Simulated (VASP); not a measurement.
# GaSb (F-43m) in VASP: further runs

GaSb is run at these levels: revPBE, PBE+D4; tasks: single point, relaxation of cell and atoms.

Everything below comes from runs of VASP 6.6.1. Logs are shortened: lines on timing, memory, paths and dates and some standing lists are left out, and cuts for length are marked.

**Experimental background.**

From a printed reference work, data compilation, for a bulk crystal of GaSb at 4.2 K: band gap 0.811 eV (direct).

The runs below are set against these values where they give the same quantity.

## (1) The cell of the first run

The structure is cubic, space group F-43m (No. 216). Conventional cell: a = 6.265 Å, b = 6.265 Å, c = 6.265 Å, α = 90.00°, β = 90.00°, γ = 90.00°. Within 3.6 Å of Sb (site symmetry -43m) lie 4 Ga at 2.71 Å. Within 3.6 Å of Ga (site symmetry -43m) lie 4 Sb at 2.71 Å.

## (2) Single point, revPBE

Contents of INCAR:

```
PREC = Accurate
ENCUT = 520
EDIFF = 1E-6
ISMEAR = -1
SIGMA = 0.05
LREAL = F
LASPH = T
NELM = 100
ALGO = Normal
ISIF = 2
LWAVE = F
LCHARG = F
GGA = RE
NBANDS = 16
```

Contents of KPOINTS:

```
Automatic mesh
0
Gamma
  8 8 8
```

Contents of POSCAR:

```
GaSb
1.0
    0.0000000000      3.1325051061      3.1325051061
    3.1325051061      0.0000000000      3.1325051061
    3.1325051061      3.1325051061      0.0000000000
Sb Ga
1 1
Direct
    0.7500000000      0.7500000000      0.7500000000
    0.0000000000      0.0000000000      0.0000000000
```

Potentials or basis: VASP PAW PBE potentials, release 64 (Sb, Ga_d).

Command:

```bash
$ cat potpaw_PBE.64/Sb/POTCAR potpaw_PBE.64/Ga_d/POTCAR > POTCAR
$ mpirun -np 1 vasp_std > vasp.out
```

OUTCAR:

```text
PREC = Accurate
   ENCUT = 520
   EDIFF = 1E-6
   ISMEAR = -1
   LREAL = F
   LASPH = T
   NELM = 100
   ISIF = 2
   GGA = RE

 ion  position               nearest neighbor table
   1  0.750  0.750  0.750-   2 2.71   2 2.71   2 2.71   2 2.71
   2  0.000  0.000  0.000-   1 2.71   1 2.71   1 2.71   1 2.71

  LATTYP: Found a face centered cubic cell.
 ALAT       =     6.2650102122

  Lattice vectors:

 A1 = (   0.0000000000,   3.1325051061,   3.1325051061)
 A2 = (   3.1325051061,   0.0000000000,   3.1325051061)
 A3 = (   3.1325051061,   3.1325051061,   0.0000000000)

Analysis of symmetry for initial positions (statically):
=====================================================================
 Subroutine PRICEL returns:
 Original cell was already a primitive cell.

 Routine SETGRP: Setting up the symmetry group for a
 face centered cubic supercell.

 Subroutine GETGRP returns: Found 24 space group operations
 (whereof 24 operations were pure point group operations)
 out of a pool of 48 trial point group operations.

The static configuration has the point symmetry T_d .

Analysis of symmetry for dynamics (positions and initial velocities):
=====================================================================
 Subroutine PRICEL returns:
 Original cell was already a primitive cell.

 Routine SETGRP: Setting up the symmetry group for a
 face centered cubic supercell.

 Subroutine GETGRP returns: Found 24 space group operations
 (whereof 24 operations were pure point group operations)
 out of a pool of 48 trial point group operations.

The dynamic configuration has the point symmetry T_d .

 Subroutine INISYM returns: Found 24 space group operations
 (whereof 24 operations are pure point group operations),
 and found     1 'primitive' translations

----------------------------------------------------------------------------------------

                                     Primitive cell

  volume of cell :      61.4760

  direct lattice vectors                    reciprocal lattice vectors
     0.000000000  3.132505106  3.132505106    -0.159616659  0.159616659  0.159616659
     3.132505106  0.000000000  3.132505106     0.159616659 -0.159616659  0.159616659
     3.132505106  3.132505106  0.000000000     0.159616659  0.159616659 -0.159616659
[... 74 lines left out ...]
 SYSTEM =  unknown system
   PREC   = accura    normal or accurate (medium, high low for compatibility)
   ISTART =      0    job   : 0-new  1-cont  2-samecut
   ICHARG =      2    charge: 1-file 2-atom 10-const
   ISPIN  =      1    spin polarized calculation?
   LNONCOLLINEAR =      F non collinear calculations
   LSORBIT =      F    spin-orbit coupling
   LASPH  =      T    aspherical Exc in radial PAW
   ENCUT  =  520.0 eV  38.22 Ry    6.18 a.u.   8.24  8.24  8.24*2*pi/ulx,y,z
   NELM   =    100;   NELMIN=  2; NELMDL= -5     # of ELM steps
   EDIFF  = 0.1E-05   stopping-criterion for ELM
   LREAL  =      F    real-space projection
   EDIFFG = 0.1E-04   stopping-criterion for IOM
   NSW    =      0    number of steps for IOM
   IBRION =     -1    ionic relax: 0-MD 1-quasi-New 2-CG
   NFREE  =      0    steps in history (QN), initial steepest desc. (CG)
   ISIF   =      2    stress and relaxation
   ISYM   =      2    0-nonsym 1-usesym 2-fastsym
   POTIM  = 0.5000    time-step for ionic-motion
   TEBEG  =    0.0;   TEEND  =   0.0 temperature during run
   PSTRESS=    0.0 pullay stress
   NELECT =      18.0000    total number of electrons
   NUPDOWN=      -1.0000    fix difference up-down
   EMIN   =  10.00;   EMAX   =-10.00  energy-range for DOS
   EFERMI =   0.00;   METHOD = LEGACY
   ISMEAR =    -1;   SIGMA  =   0.05  broadening in eV -4-tet -1-fermi 0-gaus
   EFERMI_NEDOS =   21; number of points for ismear=-14 and -15
   IALGO  =     38    algorithm
   IMIX   =      4    mixing-type and parameters
     AMIX     =   0.40;   BMIX     =  1.00
     AMIX_MAG =   1.60;   BMIX_MAG =  1.00
  volume/ion in A,a.u.               =      30.74       207.43
  Fermi-wavevector in a.u.,A,eV,Ry     =   1.087086  2.054295 16.078764  1.181756
  Thomas-Fermi vector in A             =   2.223237
   LORBIT       =      0    0 simple, 1 ext, 2 COOP (PROOUT), +10 PAW based schemes
   GGA     = RE    functional components
   LHFCALC =     F    Hartree Fock is set to
   AEXX    =    0.0000 exact exchange contribution
   IVDW    =     0    specifies the selected vdW correction
   LEPSILON=     F    determine dielectric tensor
   LRPA    =     F    only Hartree local field effects (RPA)
 non-spin polarized calculation
  energy-cutoff  :      520.00
  volume of cell :       61.48
 maximum number of plane-waves:      1676
 NGX is ok and might be reduce to    36
   NGX = 17   NGY = 17   NGZ = 17

 number of electron      17.9999997 magnetization

 Free energy of the ion-electron system (eV)
  ---------------------------------------------------
  ext. energy  EPLUGINS =         0.00000000
  ---------------------------------------------------
  free energy    TOTEN  =        -6.80254842 eV

  energy without entropy =       -6.80203184  energy(sigma->0) =       -6.80229013

 E-fermi :   4.2924     XC(G=0):  -8.6485

 val. band max:        4.2511430610   @ k =   0.0000   0.0000   0.0000
 cond. band min:       4.5756909534   @ k =   0.5000   0.0000   0.0000
 fundamental gap:      0.3245478924
 Fermi energy:         4.2924418535

 k-point     1 :       0.0000    0.0000    0.0000
  band No.  band energies     occupation
      1     -10.6625      2.00000
      2     -10.6625      2.00000
      3     -10.6625      2.00000
      4     -10.6231      2.00000
      5     -10.6231      2.00000
      6      -6.7271      2.00000
[... 433 lines left out ...]
      3     -10.6496      2.00000
      4     -10.6252      2.00000
      5     -10.6227      2.00000
      6      -4.9672      2.00000
[... 8 lines left out ...]
     15      13.8636      0.00000
     16      14.1766      0.00000

 [... further k-points ...]
[... 5 lines left out ...]
  --------------------------------------------------------------------------------------
  -------------------------------------------------------------------------------------
  Total        0.0209220      0.0209220      0.0209220      0.0000000      0.0000000      0.0000000
  in kB        0.5452655      0.5452655      0.5452655      0.0000000      0.0000000      0.0000000
  external PRESSURE =       0.5452655 kB  Pullay stress =       0.0000000 kB

 VOLUME and BASIS-vectors are now :
 -----------------------------------------------------------------------------
  energy-cutoff  :      520.00
  volume of cell :       61.48
      direct lattice vectors                 reciprocal lattice vectors
     0.000000000  3.132505106  3.132505106    -0.159616659  0.159616659  0.159616659
     3.132505106  0.000000000  3.132505106     0.159616659 -0.159616659  0.159616659
     3.132505106  3.132505106  0.000000000     0.159616659  0.159616659 -0.159616659

 POSITION                                       TOTAL-FORCE (eV/Angst)
 -----------------------------------------------------------------------------------
      4.69876      4.69876      4.69876         0.000000      0.000000      0.000000
      0.00000      0.00000      0.00000        -0.000000     -0.000000     -0.000000
 -----------------------------------------------------------------------------------
    total drift:                               -0.000001     -0.000001     -0.000001

  FREE ENERGIE OF THE ION-ELECTRON SYSTEM (eV)
  ---------------------------------------------------
  free  energy   TOTEN  =        -6.8025484216 eV

  energy  without entropy=       -6.8020318423  energy(sigma->0) =       -6.80229013
```

Wall time 18 s (1 thread of Intel Xeon Platinum 8559C (Emerald Rapids), shared host); peak memory 0.2 GiB.

Results:

* Free energy: -6.8025 eV
* Pressure: 0.1 GPa
* Band gap on the k mesh: zero (filled and empty bands touch)

Caveat: the PAW data sets were made with another functional, which shifts forces and pressure a little; spin-orbit coupling is left out, which moves the levels of the heavy elements.

## (3) Relaxation of cell and atoms, PBE+D4

This run uses another cell than the first one, of 28.62 Å³/atom, 0.931 times its volume.

Contents of INCAR:

```
SYSTEM = GaSb
PREC = Accurate
ENCUT = 600
EDIFF = 1E-7
ISMEAR = -1
SIGMA = 0.05
LREAL = .False.
LASPH = .True.
NELM = 60
ALGO = Normal
ISIF = 3
LWAVE = .False.
LCHARG = .False.
GGA = PE
IVDW = 13
IBRION = 2
NSW = 80
EDIFFG = -0.005
```

Contents of KPOINTS:

```
regular mesh
0
Gamma
  8 8 8
  0 0 0
```

Contents of POSCAR:

```
GaSb
1.0
    0.0000000000      3.0590000000      3.0590000000
    3.0590000000      0.0000000000      3.0590000000
    3.0590000000      3.0590000000      0.0000000000
Sb Ga
1 1
Direct
    0.7500000000      0.7500000000      0.7500000000
    0.0000000000      0.0000000000      0.0000000000
```

Potentials or basis: VASP PAW PBE potentials, release 64 (Sb, Ga_d).

Command:

```bash
$ cat potpaw_PBE.64/Sb/POTCAR potpaw_PBE.64/Ga_d/POTCAR > POTCAR
$ mpirun -np 1 vasp_std > vasp.out
```

Wall time 30 s (1 thread of Intel Xeon Platinum 8559C (Emerald Rapids), shared host); peak memory 0.21 GiB.

The run converged. Its results:

```yaml
Free_energy: -8.1918 eV
Relaxed_volume: 28.57 Å³/atom
Relaxed_cell: a = 4.323 Å, b = 4.323 Å, c = 4.323 Å, α = 60.00°, β = 60.00°, γ = 60.00°
Space_group_after_relaxing_to_0.05_Å: F-43m (No. 216)
Energy_gained_by_relaxing: 0.0 meV/atom
Ionic_steps: 3
Pressure_after_relaxing: 0.0 GPa
Dispersion_energy_per_atom: -0.424 eV
```

Final structure:
```
Sb Ga
1.0
     0.00000    3.05696    3.05696
     3.05696    0.00000    3.05696
     3.05696    3.05696    0.00000
Sb Ga
1 1
Direct
  0.75000 0.75000 0.75000
  0.00000 0.00000 0.00000
```

Levels at points of the mesh, in eV from the Fermi level:
| k point | band 5 | band 6 | band 7 | band 8 | band 9 | band 10 | band 11 | band 12 | band 13 |
| --- | --- | --- | --- | --- | --- | --- | --- | --- | --- |
| (0.00, 0.00, 0.00) | -15.06 | -11.56 | -0.07 | -0.07 | -0.07 | -0.02 | 2.70 | 2.70 | 2.70 |
| (0.50, 0.00, 0.00) | -15.06 | -9.93 | -6.45 | -1.23 | -1.23 | 0.34 | 3.68 | 3.68 | 6.39 |
| (0.50, 0.50, 0.00) | -15.06 | -9.10 | -6.89 | -2.65 | -2.65 | 0.83 | 1.18 | 8.62 | 8.62 |

Caveat: spin-orbit coupling is left out, which moves the levels of the heavy elements; pairwise dispersion overbinds metals, which lowers pressure and volume.

## (4) How close it comes

Step 2. Measured gap of GaSb: 0.811 eV (direct; 4.2 K; a printed reference work, data compilation). This calculation gives 0.00 eV (-0.81 eV). Spin-orbit coupling on Ga, Sb is left out. The value is that of revPBE on a finite k mesh, which can miss the band edges, without temperature or zero-point motion. Semilocal functionals fall short of measured gaps as a rule.
